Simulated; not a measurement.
What a change of settings does to a run on TiRu

The cell is COD entry 1527977, as deposited and not checked against the literature; nothing was relaxed.

First run: DFT, r2SCAN, PAW with the program's default frozen-core files, scalar-relativistic.

Command: `dft run input.yaml --threads 1 --pin off --max-ram 2048MiB --backend cpu --events-out ev --progress --plain --runs-dir out` The run took 10 s on 1 thread of Arm Neoverse V1 (shared host), peak memory 0.43 GiB.

```yaml
crystal:
  lattice:
    - [3.067, 0.0, 0.0]
    - [0.0, 3.067, 0.0]
    - [0.0, 0.0, 3.067]
  atoms:
    - { symbol: Ti, position: [0.5, 0.5, 0.5] }
    - { symbol: Ru, position: [0.0, 0.0, 0.0] }
kpoints:
  mp_grid: { grid: [12, 12, 12] }
  band_path:
    path:
      - [0.0, 0.0, 0.0]
      - [0.0, 0.5, 0.0]
      - [0.5, 0.5, 0.0]
      - [0.0, 0.0, 0.0]
      - [0.5, 0.5, 0.5]
      - [0.0, 0.5, 0.0]
      - [0.5, 0.5, 0.5]
      - [0.5, 0.5, 0.0]
    npoints: 5
scf:
  occupations: { method: fermi_dirac, width: 0.05 }
hamiltonian:
  xc: r2scan
  pseudopotentials: { kind: paw }
output:
  forces: true
  stress: true
  eigenvalues: true
  efg: { contact_densities: true }
```

Result: converged; pressure -0.12 GPa; no gap on the k mesh; 7 SCF iterations.

The input is then changed:

```diff
@@ -23,5 +23,5 @@
   occupations: { method: fermi_dirac, width: 0.05 }
 hamiltonian:
-  xc: r2scan
+  xc: lda
   pseudopotentials: { kind: paw }
 output:
```

(1) Predict the outcome of the changed run.

## Answers

(1) It converged; pressure -10.17 GPa; no gap on the k mesh; 6 SCF iterations.
